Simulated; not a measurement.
A first try at a check of forces and pressure against finite differences of Sn (distorted cell), using the DFT code, driven from Python.

Script `sn.py`:
```python
import dft as az
import numpy as np

VECTORS = np.array([
    [-2.79741, 2.71633, 1.59177],
    [2.7737, -2.76992, 1.64652],
    [2.94542, 2.91793, -1.68995],
])
SITES = [
    ("Sn", (0.99167, 0.99308, 0.98814)),
    ("Sn", (0.78281, 0.24498, 0.47853)),
]


def build(cell):
    crystal = az.Crystal(lattice=az.Lattice.of(cell))
    for symbol, position in SITES:
        crystal = crystal.atom(symbol, position)
    return crystal

def solve(crystal):
    return (
        crystal.calculation()
        .functional("PBEsol")
        .occupations("Fermi-Dirac", width=0.1)
        .correlation("mp2")
        .basis(540, xc_grid=2)
        .kpoints(7, 7, 5)
        .scf(tolerance=1e-09)
        .forces()
        .stress()
        .run(threads=1)
    ).report


centre = solve(build(VECTORS))
start = build(VECTORS)
print(f"force on atom 0 along y: analytic {centre['forces_ev_ang'][0][1]:.4f} eV/A")
for h in (0.005, 0.02):
    shift = np.eye(3)[1] * h @ np.linalg.inv(VECTORS)
    plus, minus = (solve(start.move(0, to=np.array(SITES[0][1]) + sign * shift))["lagrangian_ev"] for sign in (1, -1))
    print(f"  step {h} A: numerical {-(plus - minus) / (2 * h):.4f} eV/A")
volume = abs(np.linalg.det(VECTORS))
larger, smaller = (solve(build(VECTORS * (1 + sign * 0.005) ** (1 / 3)))["lagrangian_ev"] for sign in (1, -1))
numerical = -(larger - smaller) / (0.01 * volume) * 160.21766
print(f"pressure: analytic {np.trace(centre['stress_gpa']) / 3:.3f}, numerical {numerical:.3f} GPa")
```

```console
$ python sn.py
Traceback (most recent call last):
  File "sn.py", line 36, in <module>
    centre = solve(build(VECTORS))
  File "sn.py", line 32, in solve
    .run(threads=1)
     ~~~^^^^^^^^^^^
  ...
dft.RefusalError: invalid value for `correlation`: it needs basis.gaussian or hamiltonian.integrals
```
(Library frames cut from the traceback.)

Find the fault and give the corrected script.

The fault: a wavefunction method is asked of a plane-wave crystal. The correction:

```diff
--- before
+++ after
@@ -25,3 +25,2 @@
         .occupations("Fermi-Dirac", width=0.1)
-        .correlation("mp2")
         .basis(540, xc_grid=2)
```

After the fix:

Running `python sn.py` prints:
```text
DeckWarning: output.stress: scf.convergence.dr2_threshold = 1e-9 eV is looser than the 2e-10 eV advised for a printed stress (1e-10 eV for each atom of the cell: 2). What an SCF threshold leaves in a stress goes as its square root, and in the free energy as the threshold itself, and one threshold admits the most on a [...]
force on atom 0 along y: analytic 0.2169 eV/A
  step 0.005 A: numerical 0.2169 eV/A
  step 0.02 A: numerical 0.2172 eV/A
pressure: analytic 2.738, numerical 2.739 GPa
```
(Warnings from the package without file and line, shortened.)

What to keep in mind:
- For a metal this k-point mesh is coarse: on a finer one energies can move by several to tens of meV an atom and pressures by half a GPa or more, differences at one mesh by less.
- Pressure is positive in compression.
- The cell is a database structure, distorted on purpose.
- The central difference errs as the square of the step, so the shorter step is the fairer test; what remains comes from the finite grid and the SCF threshold.
- Finished in 56 s on 1 thread of AMD EPYC 7R32 (Zen 2), on a shared host, peak memory 0.52 GiB.
